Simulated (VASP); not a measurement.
Cu2O (Cuprite):

```
CELL_PARAMETERS angstrom
4.26000 0.00000 0.00000
0.00000 4.26000 0.00000
0.00000 0.00000 4.26000
ATOMIC_POSITIONS crystal
Cu 0.75000 0.25000 0.75000
Cu 0.75000 0.75000 0.25000
Cu 0.25000 0.75000 0.75000
Cu 0.25000 0.25000 0.25000
O 0.50000 0.50000 0.50000
O 0.00000 0.00000 0.00000
```

```yaml
Program: VASP 6.6.1
Task: relaxation of cell and atoms
Functional: BEEF-vdW
Potentials_or_basis: VASP PAW PBE potentials, release 64 (Cu, O)
Cutoff: 600 eV
k_mesh: 6 × 6 × 6
Occupations: fermi-dirac, width 0.05 eV
Spin: no spin polarisation
```

At the start: pressure 7.7 GPa; volume 12.88 Å³/atom.

Q: How do energy, volume and symmetry change on relaxing?

A: Over 3 steps the energy falls by 19.9 meV/atom and the volume is 13.76 Å³/atom (+6.8 %); space group Pn-3m (No. 224, to 0.05 Å).

Step by step:
```csv
step,energy change (eV),largest force (eV/Å),pressure (GPa),volume (Å³)
1,0.0000,0.0000,7.71,77.31
2,-0.1066,0.0000,-2.12,84.46
3,-0.1194,0.0000,0.01,82.57
```

Final structure:
```yaml
crystal:
  lattice:
    - [4.35457, 0.00000, 0.00000]
    - [0.00000, 4.35457, 0.00000]
    - [0.00000, 0.00000, 4.35457]
  atoms:
    - { symbol: Cu, position: [0.75000, 0.25000, 0.75000] }
    - { symbol: Cu, position: [0.75000, 0.75000, 0.25000] }
    - { symbol: Cu, position: [0.25000, 0.75000, 0.75000] }
    - { symbol: Cu, position: [0.25000, 0.25000, 0.25000] }
    - { symbol: O, position: [0.50000, 0.50000, 0.50000] }
    - { symbol: O, position: [0.00000, 0.00000, 0.00000] }
```

Caveat: the PAW data sets were made with another functional, which shifts forces and pressure a little.

Timing: the BEEF-vdW cell relaxation behind this (6 atoms in its input) took 6.7 min of wall time on one MPI rank of Intel Xeon Platinum 8375C (Ice Lake). Launch command: `mpirun -np 1 vasp_std > vasp.out`. The host was shared with other jobs, which can slow a run.
